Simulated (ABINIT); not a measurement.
TePd:

```
CELL_PARAMETERS angstrom
4.15210 0.00000 0.00000
-2.07605 3.59582 0.00000
0.00000 0.00000 5.67190
ATOMIC_POSITIONS crystal
Te 0.66667 0.33333 0.75000
Te 0.33333 0.66667 0.25000
Pd 0.00000 0.00000 0.50000
Pd 0.00000 0.00000 0.00000
```

Program: ABINIT 10.8.3 (patched build). Alike in all runs: no spin polarisation; cell as given; smearing fermi-dirac 0.05 eV. Hardware: 1 thread of Arm Neoverse V1 (shared host).

Q: Order these runs on this cell by their wall time, lowest first.
A. task single point; level LDA; potentials or basis JTH PAW LDA v2.0; k mesh 6 × 6 × 4; cutoff (eV) 626; fine-grid cutoff 1224.51 eV; mesh quality not flagged
B. task single point; level PBE; potentials or basis JTH PAW PBE v2.0; k mesh 4 × 4 × 3; cutoff (eV) 599; fine-grid cutoff 1197.3 eV; mesh quality coarse
C. task band structure; level revPBE; potentials or basis JTH PAW PBE v2.0; k mesh 7 × 7 × 5; cutoff (eV) 599; fine-grid cutoff 1197.3 eV; mesh quality not flagged

A: B (50 s), A (130 s), C (420 s).

Caveats: some runs use coarse meshes.
